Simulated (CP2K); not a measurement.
**BiSe under changes of volume**

One of the cells (26.865 Å³/atom); the others are scaled copies at fixed shape and fractional positions:

```xyz
2
Lattice="4.2356 0.0000 0.0000 2.1178 3.6681 0.0000 2.1178 1.2227 3.4583" Properties=species:S:1:pos:R:3 pbc="T T T"
Bi    0.0000    0.0000    0.0000
Se    4.2356    2.4454    1.7292
```

Measurements of this composition are mostly on another form, of space group No. 164.

```yaml
Program: CP2K 2026.2
Functional: LDA
Potentials_or_basis: GTH_POTENTIALS Bi GTH-PADE-q5, Se GTH-PADE-q6; TZVP-MOLOPT-PBE-GTH basis
Density_cutoff: 6123 eV
k_mesh: 8 × 8 × 8
Occupations: fermi-dirac, width 0.05 eV
Spin: no spin polarisation
```

```tsv
volume (Å³/atom)	energy over the lowest point (meV/atom)	pressure (GPa)
25.253	39.89	6.4
25.791	21.68	4.5
26.328	9.34	2.8
26.865	2.29	1.3
27.403	0.00	0.0
27.940	?	?
28.477	7.91	-2.3
```

Task: What does the run at 27.940 Å³/atom give?

Result: Energy over the lowest point 2.02 meV/atom; pressure -1.2 GPa.

Worked out: A Birch-Murnaghan fit of order 3 (a polynomial in V^(-2/3)) to the other rows has its minimum at 27.41 Å³/atom with B0 = V·E''(V) = 65 GPa and B' = 4.2. It gives 2.01 meV/atom at 27.940 Å³/atom, against the run's 2.02, and -dE/dV = -1.2 GPa, against -1.2.

Energies are extrapolated to zero smearing.

Caveats: the basis of atomic orbitals isn't converged, which shifts pressures, moduli and gaps.

Run times: 7 timed runs behind this (LDA single point; inputs of 2 atoms) needed 20 to 30 s of wall time each (median 28 s), on one thread of Intel Xeon 6975P-C (Granite Rapids). Launch command: `OMP_NUM_THREADS=1 cp2k.psmp -i bise_eos.inp -o bise_eos.out`. The hosts were shared with other jobs.
